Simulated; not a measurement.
ZnCdSe₂ (R3m) from a database of computed structures was put through the program (plane waves). The cell was relaxed with r2SCAN and then strained (uniaxial +3.65 % along z, other directions held), with the atoms relaxed again with r2SCAN; k points keep the names of the unstrained zone.

Structure:
```
CELL_PARAMETERS angstrom
2.07944 1.20056 7.11368
-2.07944 1.20056 7.11368
0.00000 -2.40113 7.11368
ATOMIC_POSITIONS crystal
Zn 0.50073 0.50073 0.50073
Cd 0.00256 0.00256 0.00256
Se 0.12920 0.12920 0.12920
Se 0.61751 0.61751 0.61751
```

Output, abridged:
```
scf.n_extra_bands = 5 over 32 filled bands (N_el = 64.0): the run solves 37 bands
Crystal: 4 atoms, lattice volume = 106.555 Å³
Basis set: ecut = 420 eV, 2039 PW (Γ), FFT grids on a1−a3, a2−a3, a3
Symmetry: 6 space group operations
Space group: R3m (ITA 160)
k-points: 65 of 512 (time reversal used)
preconditioner: auto → Resta (q_TF=auto, 2.506 Å⁻¹)  ε∞=5.1  [insulator: Δε(μ)=0.493 eV  σ=0.020 eV  ℏωp=21.6 eV]
SCF 1 converged in 7 iterations: F = -22514.216355 eV  dr2 = 8.20e-8
SCF converged after 7 iterations
Free energy (F): -22514.216355 eV
Fermi energy:    6.945829 eV
--- Forces (eV/Å), atoms counted from 1 ---
  atom   1  Zn      0.00000      0.00000    -0.02671
  atom   2  Cd      0.00000      0.00000      0.02465
  atom   3  Se      0.00000      0.00000    -0.02135
  atom   4  Se      0.00000      0.00000      0.02343
--- Stress (GPa, compression-positive) ---
        0.494200       0.000000       0.000000
        0.000000       0.494200       0.000000
        0.000000       0.000000      -1.706388
  P = ⅓ Tr σ = -0.2393 GPa (-2.393 kbar)
--- Band table (eV; the first three rows and the last of 65) ---
  k-point 0: bands = […, 1.9179, 5.8392, 5.8392, 6.3270, 6.6809, 6.6809, 7.1876, 9.2214, 12.1089, 12.4659, …]
  k-point 1: bands = […, 2.0361, 5.0810, 5.6193, 5.7019, 6.2539, 6.4939, 8.2120, 9.8656, 11.9798, 12.4826, …]
  k-point 2: bands = […, 2.3027, 3.9886, 4.4332, 5.4037, 5.8305, 6.0860, 9.2414, 10.4994, 11.4846, 12.3700, …]
  k-point 64: bands = […, 3.5122, 3.7333, 5.9961, 5.9961, 6.4729, 6.4729, 8.7123, 9.4112, 11.8105, 12.7396, …]
```

bands.tsv, columns around the gap (it counts bands from 0):
```tsv
# k_distance	band_27	band_28	band_29	band_30	band_31	band_32	band_33	band_34	band_35
# fermi_ev = 6.945829
# [0, 0, 0] at k_distance = 0.000000
# [-0.5, -0.5, -0.5] at k_distance = 0.441627
# [-0.5, -0.1870665856, -0.8129334144] at k_distance = 1.387181
# [-0.1870665856, 0.1870665856, -0.5] at k_distance = 1.700359
# [0, 0, -0.5] at k_distance = 2.265596
# [0, 0.3435332928, -0.3435332928] at k_distance = 2.805736
# [-0.3435332928, 0, -0.6564667072] at k_distance = 3.104954
# [-0.5, 0, -0.5] at k_distance = 3.577731
# levels_relative_to = fermi_ev
0.000	-1.107	-1.107	-0.619	-0.265	-0.265	0.242	2.276	5.163	5.520
0.442	-3.212	-0.950	-0.950	-0.473	-0.473	1.766	2.465	4.865	5.794
1.387	-4.233	-2.989	-2.646	-1.925	-1.806	3.204	3.413	4.951	5.395
1.700	-4.233	-2.989	-2.646	-1.925	-1.806	3.204	3.413	4.951	5.395
2.266	-4.147	-2.593	-2.475	-1.903	-1.372	3.027	3.627	4.336	4.851
2.806	-4.217	-3.071	-2.619	-1.976	-1.800	3.152	3.726	4.726	5.429
3.105	-4.217	-3.071	-2.619	-1.976	-1.800	3.152	3.726	4.726	5.429
3.578	-4.442	-2.355	-2.183	-1.289	-1.003	1.826	2.627	3.246	5.953
```
In order the rows are Γ, T, H₂, H₀, L, S₀, S₂, F.

Task: Which of these blocks stood in the input: relax, gw, phonons, dielectric, magnetization (spin_orbit)?

Result: None of them. A single point prints forces and stress when the output block asks for them.

Task: Which k mesh was typed?

Result: 8×8×8, Γ-centred.

Task: How were the bands filled?

Result: With smearing of width σ = 0.02 eV (Fermi-Dirac in this run).

Task: Which functional?

Result: PBE. There is no exchange loop, so no exact exchange. The lines shown narrow the functional down without fixing it; this is the one that was run.

Run as `dft run input.yaml --threads 4 --pin off --max-ram 4608MiB --backend cpu --events-out ev --progress --plain --runs-dir out`. Wall time 7.3 s on 4 threads of Arm Neoverse V1, with other jobs on the host; peak host memory 0.53 GiB.

The values are computed, spin-unpolarised, and not measurements.

Spin-orbit coupling is left out.
